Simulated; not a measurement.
Crystal: BaO2.

```xyz
3
Lattice="-1.9008 1.9008 3.3893 1.9008 -1.9008 3.3893 1.9008 1.9008 -3.3893" Properties=species:S:1:pos:R:3 pbc="T T T"
Ba    0.0000    0.0000    0.0000
O     0.0000    0.0000    4.1302
O     0.0000    0.0000    2.6484
```

```yaml
Program: an electronic-structure code
Task: relaxation of cell and atoms
Functional: BLYP
Dispersion: D4
Potentials_or_basis: built-in PAW
Cutoff: "420 eV (not typed: the program's choice for these potentials)"
k_mesh: 10 × 10 × 10
Occupations: fermi-dirac, width 0.05 eV
Spin: no spin polarisation
```

At the start: volume 16.33 Å³/atom.

Question: How do energy, volume and symmetry change on relaxing?

Answer: It ends after 7 steps and the volume is 17.04 Å³/atom (+4.4 %); space group I4/mmm (No. 139, to 0.05 Å).

Step by step:
```csv
step,energy change (eV),largest force (eV/Å),volume (Å³)
1,0.0000,0.5736,48.98
2,-0.0191,0.1134,51.08
3,-0.0202,0.0007,50.96
4,-0.0203,0.0017,50.97
5,-0.0287,0.0013,50.97
6,-0.0283,0.0009,51.13
7,-0.0290,0.0007,51.13
```

Final structure:
```
Ba O
1.0
    -1.92317    1.92317    3.45579
     1.92317   -1.92317    3.45579
     1.92317    1.92317   -3.45579
Ba O
1 2
Direct
  0.00000 0.00000 0.00000
  0.60959 0.60959 0.00000
  0.39041 0.39041 0.00000
```

Caveat: the plane-wave basis is chosen anew once the cell has moved, so the energies of steps on either side of that aren't comparable; the pressure holds a Pulay correction of +0.6 GPa for the finite cutoff; the PAW data sets come from PBE, with cores solved anew for the run's functional, which leaves a small shift of forces and pressure.

A run of the BLYP+D4 cell relaxation behind this (3 atoms in its input) took 31 s of wall time on one thread of Intel Xeon at 2.3 GHz, with a peak memory of 0.42 GiB. Launch command: `dft run input.yaml --threads 1 --pin off --max-ram 3584MiB --backend cpu --events-out ev --progress --plain --runs-dir out`. The host was shared, and the program was a development build.
